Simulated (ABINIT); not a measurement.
# Te2Pt (Moncheite) (P-3m1) in ABINIT: equation of state

Aim: energy against volume of Te2Pt (Moncheite) in PBE, for its equilibrium volume and stiffness.

Everything below comes from runs of ABINIT 10.8.3 (patched build). Logs are shortened: lines on timing, memory, paths and dates and some standing lists are left out, and cuts for length are marked. The log counts tension as positive stress, the text compression.

### Step 1. Starting point

It takes space group P-3m1 (No. 164, trigonal). The conventional cell has a = 4.010 Å, b = 4.010 Å, c = 5.201 Å, α = 90.00°, β = 90.00°, γ = 120.00°. Pt (site symmetry -3m) is surrounded by 6 Te at 2.66 Å. Te (site symmetry 3m) is surrounded by 3 Pt at 2.66 Å.

### Step 2. Equation of state, PBE

run.abi reads:

```
# Datasets: one volume each
ndtset 7
getwfk -1
scalecart1 3*0.9795861087
scalecart2 3*0.9864848297
scalecart3 3*0.9932883884
scalecart4 3*1.0000000000
scalecart5 3*1.0066227096
scalecart6 3*1.0131594038
scalecart7 3*1.0196128224

# Pseudopotentials
pp_dirpath "./"
pseudos "Pt.GGA_PBE-JTH.xml, Te.GGA_PBE-JTH.xml"

# Structure
acell 3*1.0 Angstrom
rprim
     4.0100000000     0.0000000000     0.0000000000
    -2.0050000000     3.4727618692     0.0000000000
     0.0000000000     0.0000000000     5.2010000000
ntypat 2
znucl 78 52
natom 3
typat 1 2 2
xred
     0.0000000000     0.0000000000     0.0000000000
     0.6666666667     0.3333333333     0.7500000000
     0.3333333333     0.6666666667     0.2500000000

# Plane-wave basis
ecut 16.0
pawecutdg 32.0
pawxcdev 0

# k points
kptopt 1
ngkpt 8 8 5
nshiftk 1
shiftk 0.0 0.0 0.0

# Exchange and correlation
ixc 11

# Bands and occupations
nband 15
occopt 3
tsmear 0.05 eV

# SCF cycle
nstep 100
tolvrs 1.0e-9

# Output
iomode 3
prtwf 1
prtden 0
prteig 0
prtebands 0
enunit 2
```

Potentials or basis: JTH PAW PBE v2.0.

Started as:

```
$ abinit run.abi > log 2>&1
```

run.abo:

```text
.Version 10.8.3 of ABINIT
 DATASET    1 : space group P-3 m 1 (#164); Bravais hP (primitive hexag.)
================================================================================
 Values of the parameters that define the memory need for DATASET  1.
     intxc =       0    ionmov =       0      iscf =      17    lmnmax =      18
     lnmax =       6     mgfft =      36  mpssoang =       3    mqgrid =    3001
     natom =       3  nloc_mem =       2    nspden =       1   nspinor =       1
    nsppol =       1      nsym =      12    n1xccc =       1    ntypat =       2
    occopt =       3   xclevel =       2
       mpw =        1418          nfft =       32400          nkpt =          40
 PAW method is used; the additional fine FFT grid is defined by:
   mgfftf=        50    nfftf =     80000
================================================================================
================================================================================
[... 71 lines left out ...]
 DATASET    7 : space group P-3 m 1 (#164); Bravais hP (primitive hexag.)
================================================================================
 Values of the parameters that define the memory need for DATASET  7.
     intxc =       0    ionmov =       0      iscf =      17    lmnmax =      18
     lnmax =       6     mgfft =      40  mpssoang =       3    mqgrid =    3001
     natom =       3  nloc_mem =       2    nspden =       1   nspinor =       1
    nsppol =       1      nsym =      12    n1xccc =       1    ntypat =       2
    occopt =       3   xclevel =       2
       mpw =        1594          nfft =       36000          nkpt =          40
 PAW method is used; the additional fine FFT grid is defined by:
   mgfftf=        54    nfftf =     86400
================================================================================
================================================================================

--------------------------------------------------------------------------------
------------- Echo of variables that govern the present computation ------------
--------------------------------------------------------------------------------
 -outvars: echo values of preprocessed input variables --------
            acell      1.8897261259E+00  1.8897261259E+00  1.8897261259E+00 Bohr
              amu      1.95080000E+02  1.27600000E+02
             ecut      1.60000000E+01 Hartree
           enunit           2
           getwfk          -1
              ixc          11
           jdtset        1    2    3    4    5    6    7
         kptrlatt        8    0    0      0    8    0      0    0    5
          kptrlen1     4.81391418E+01
          kptrlen2     4.84781610E+01
          kptrlen3     4.88125037E+01
          kptrlen4     4.91423279E+01
          kptrlen5     4.94677833E+01
          kptrlen6     4.97890116E+01
          kptrlen7     5.01061477E+01
            natom           3
            nband          15
           ndtset           7
            ngfft1         30      30      36
            ngfft2         30      30      36
            ngfft3         30      30      36
            ngfft4         30      30      36
            ngfft5         30      30      36
            ngfft6         30      30      36
            ngfft7         30      30      40
          ngfftdg1         40      40      50
          ngfftdg2         40      40      50
          ngfftdg3         40      40      50
          ngfftdg4         40      40      54
          ngfftdg5         40      40      54
          ngfftdg6         40      40      54
          ngfftdg7         40      40      54
             nkpt          40
            nstep         100
             nsym          12
           ntypat           2
           occopt           3
        pawecutdg      3.20000000E+01 Hartree
         pawxcdev           0
           prtden           0
        prtebands           0
           prteig           0
            rprim1     3.9281402959E+00  0.0000000000E+00  0.0000000000E+00
                      -1.9640701479E+00  3.4018692859E+00  0.0000000000E+00
                       0.0000000000E+00  0.0000000000E+00  5.0948273513E+00
            rprim2     3.9558041671E+00  0.0000000000E+00  0.0000000000E+00
                      -1.9779020835E+00  3.4258269011E+00  0.0000000000E+00
                       0.0000000000E+00  0.0000000000E+00  5.1307075993E+00
            rprim3     3.9830864375E+00  0.0000000000E+00  0.0000000000E+00
                      -1.9915432187E+00  3.4494540404E+00  0.0000000000E+00
                       0.0000000000E+00  0.0000000000E+00  5.1660929081E+00
            rprim4     4.0100000000E+00  0.0000000000E+00  0.0000000000E+00
                      -2.0050000000E+00  3.4727618692E+00  0.0000000000E+00
                       0.0000000000E+00  0.0000000000E+00  5.2010000000E+00
            rprim5     4.0365570655E+00  0.0000000000E+00  0.0000000000E+00
                      -2.0182785327E+00  3.4957609626E+00  0.0000000000E+00
                       0.0000000000E+00  0.0000000000E+00  5.2354447126E+00
            rprim6     4.0627692092E+00  0.0000000000E+00  0.0000000000E+00
                      -2.0313846046E+00  3.5184613449E+00  0.0000000000E+00
                       0.0000000000E+00  0.0000000000E+00  5.2694420592E+00
            rprim7     4.0886474178E+00  0.0000000000E+00  0.0000000000E+00
                      -2.0443237089E+00  3.5408725310E+00  0.0000000000E+00
                       0.0000000000E+00  0.0000000000E+00  5.3030062893E+00
          spgroup         164
           tolvrs      1.00000000E-09
           tsmear      1.83746611E-03 Hartree
            typat      1  2  2
           useylm           1
           xangst1     0.0000000000E+00  0.0000000000E+00  0.0000000000E+00
                       1.9640701479E+00  1.1339564286E+00  3.8211205135E+00
                      -4.6435501218E-16  2.2679128573E+00  1.2737068378E+00
           xangst2     0.0000000000E+00  0.0000000000E+00  0.0000000000E+00
                       1.9779020835E+00  1.1419423004E+00  3.8480306995E+00
                      -3.8653293352E-16  2.2838846008E+00  1.2826768998E+00
           xangst3     0.0000000000E+00  0.0000000000E+00  0.0000000000E+00
                       1.9915432187E+00  1.1498180135E+00  3.8745696811E+00
                      -4.6537172003E-16  2.2996360269E+00  1.2915232270E+00
           xangst4     0.0000000000E+00  0.0000000000E+00  0.0000000000E+00
                       2.0050000000E+00  1.1575872897E+00  3.9007500000E+00
                       5.7663674994E-17  2.3151745795E+00  1.3002500000E+00
           xangst5     0.0000000000E+00  0.0000000000E+00  0.0000000000E+00
                       2.0182785327E+00  1.1652536542E+00  3.9265835345E+00
                      -1.8213265975E-17  2.3305073084E+00  1.3088611782E+00
           xangst6     0.0000000000E+00  0.0000000000E+00  0.0000000000E+00
                       2.0313846046E+00  1.1728204483E+00  3.9520815444E+00
[... 10 lines left out ...]
            xcart3     0.0000000000E+00  0.0000000000E+00  0.0000000000E+00
                       3.7634712513E+00  2.1728411401E+00  7.3218755529E+00
                      -8.7942509761E-16  4.3456822801E+00  2.4406251843E+00
            xcart4     0.0000000000E+00  0.0000000000E+00  0.0000000000E+00
                       3.7889008824E+00  2.1875229444E+00  7.3713491856E+00
                       1.0896855315E-16  4.3750458889E+00  2.4571163952E+00
            xcart5     0.0000000000E+00  0.0000000000E+00  0.0000000000E+00
                       3.8139936727E+00  2.2020102736E+00  7.4201674907E+00
                      -3.4418084550E-17  4.4040205473E+00  2.4733891636E+00
            xcart6     0.0000000000E+00  0.0000000000E+00  0.0000000000E+00
                       3.8387605591E+00  2.2163094422E+00  7.4683517461E+00
                      -1.0302410983E-15  4.4326188844E+00  2.4894505820E+00
            xcart7     0.0000000000E+00  0.0000000000E+00  0.0000000000E+00
                       3.8632119225E+00  2.2304264434E+00  7.5159221481E+00
                      -1.0311459805E-15  4.4608528869E+00  2.5053073827E+00
             xred      0.0000000000E+00  0.0000000000E+00  0.0000000000E+00
                       6.6666666667E-01  3.3333333333E-01  7.5000000000E-01
                       3.3333333333E-01  6.6666666667E-01  2.5000000000E-01
            znucl       78.00000   52.00000

================================================================================

 chkinp: Checking input parameters for consistency, jdtset=   1.

 chkinp: Checking input parameters for consistency, jdtset=   2.
[... 40 lines left out ...]
 getcut: wavevector=  0.0000  0.0000  0.0000  ngfft=  40  40  50
         ecut(hartree)=     32.000   => boxcut(ratio)=   2.03940

--- Pseudopotential description ------------------------------------------------
- pspini: atom type   1  psp file is ./Pt.GGA_PBE-JTH.xml
 Pseudopotential format is: paw10
 basis_size (lnmax)=  6 (lmn_size= 18), orbitals=   0   0   1   1   2   2
 Spheres core radius: rc_sph= 2.51621648
 Shapefunction is SIN type: shapef(r)=[sin(pi*r/rshp)/(pi*r/rshp)]**2
 Radius for shape functions =  2.25451594
 Compensation charge density is not taken into account in XC energy/potential

- pspini: atom type   2  psp file is ./Te.GGA_PBE-JTH.xml
 Pseudopotential format is: paw10
 basis_size (lnmax)=  4 (lmn_size=  8), orbitals=   0   0   1   1
 Spheres core radius: rc_sph= 2.31107438
 Shapefunction is SIN type: shapef(r)=[sin(pi*r/rshp)/(pi*r/rshp)]**2
 Radius for shape functions =  2.10488624
 Compensation charge density is not taken into account in XC energy/potential

   5.54887579E+03                                ecore*ucvol(ha*bohr**3)
--------------------------------------------------------------------------------

================================================================================

--- !BeginCycle
iteration_state: {dtset: 1, }
solver: {iscf: 17, nstep: 100, nline: 4, wfoptalg: 10, }
tolerances: {tolvrs: 1.00E-09, }
...
[... 1381 lines left out ...]
-Cartesian components of stress tensor (GPa)         [Pressure=  2.7982E+00 GPa]
- sigma(1 1)= -2.75430376E+00  sigma(3 2)=  0.00000000E+00
- sigma(2 2)= -2.75430377E+00  sigma(3 1)=  0.00000000E+00
- sigma(3 3)= -2.88612311E+00  sigma(2 1)=  0.00000000E+00

== END DATASET(S) ==============================================================
================================================================================

 -outvars: echo values of variables after computation  --------
            acell      1.8897261259E+00  1.8897261259E+00  1.8897261259E+00 Bohr
           etotal1    -4.3681537576E+01
           etotal2    -4.3687547164E+01
           etotal3    -4.3692388932E+01
           etotal4    -4.3696180165E+01
           etotal5    -4.3699043718E+01
           etotal6    -4.3701075066E+01
           etotal7    -4.3702361862E+01
            fcart1     2.4182545782E-29  6.9808996585E-29 -0.0000000000E+00
                       9.6730183130E-29  2.7923598634E-29 -4.1150727689E-02
                      -1.2091272891E-28 -9.7732595219E-29  4.1150727689E-02
            fcart2    -0.0000000000E+00 -5.5456644650E-29 -0.0000000000E+00
                       7.2040294614E-29  3.1887570674E-28 -3.4674000360E-02
                      -7.2040294614E-29 -2.6341906209E-28  3.4674000360E-02
            fcart3    -0.0000000000E+00 -0.0000000000E+00 -0.0000000000E+00
                       7.1546852449E-29  2.0653797260E-28 -2.8741201836E-02
                      -7.1546852449E-29 -2.0653797260E-28  2.8741201836E-02
            fcart4    -0.0000000000E+00 -0.0000000000E+00 -2.3129646346E-18
[... 52 lines left out ...]
           xangst3     0.0000000000E+00  0.0000000000E+00  0.0000000000E+00
                       1.9915432187E+00  1.1498180135E+00  3.8745696811E+00
                      -4.6537172003E-16  2.2996360269E+00  1.2915232270E+00
           xangst4     0.0000000000E+00  0.0000000000E+00  0.0000000000E+00
                       2.0050000000E+00  1.1575872897E+00  3.9007500000E+00
                       5.7663674994E-17  2.3151745795E+00  1.3002500000E+00
           xangst5     0.0000000000E+00  0.0000000000E+00  0.0000000000E+00
                       2.0182785327E+00  1.1652536542E+00  3.9265835345E+00
                      -1.8213265975E-17  2.3305073084E+00  1.3088611782E+00
           xangst6     0.0000000000E+00  0.0000000000E+00  0.0000000000E+00
                       2.0313846046E+00  1.1728204483E+00  3.9520815444E+00
                      -5.4518011060E-16  2.3456408966E+00  1.3173605148E+00
           xangst7     0.0000000000E+00  0.0000000000E+00  0.0000000000E+00
                       2.0443237089E+00  1.1802908437E+00  3.9772547170E+00
                      -5.4565895365E-16  2.3605816873E+00  1.3257515723E+00
             xred      0.0000000000E+00  0.0000000000E+00  0.0000000000E+00
                       6.6666666667E-01  3.3333333333E-01  7.5000000000E-01
                       3.3333333333E-01  6.6666666667E-01  2.5000000000E-01
 Calculation completed.
```

Run time: 4.7 min. Hardware: 1 thread of Arm Neoverse V1, shared host; peak memory 0.17 GiB.

What came out:

| Property | Result |
| --- | --- |
| Equilibrium volume | 26.34 Å³/atom (rough: see the caveat) |
| Bulk modulus at fixed shape and positions | 91 GPa (rough) |

Energy against volume, from the lowest point:
| volume (Å³/atom) | energy (meV/atom) |
| --- | --- |
| 22.694 | 188.89 |
| 23.177 | 134.38 |
| 23.660 | 90.46 |
| 24.143 | 56.07 |
| 24.626 | 30.10 |
| 25.108 | 11.67 |
| 25.591 | 0.00 |

Caveat: pressures at fixed basis lie under the slope of the energies; the minimum lies near or beyond the end of the volumes run; the cell was scaled at fixed shape and fractional positions, which overstates the stiffness of a crystal with free parameters, most of all of layers and chains.
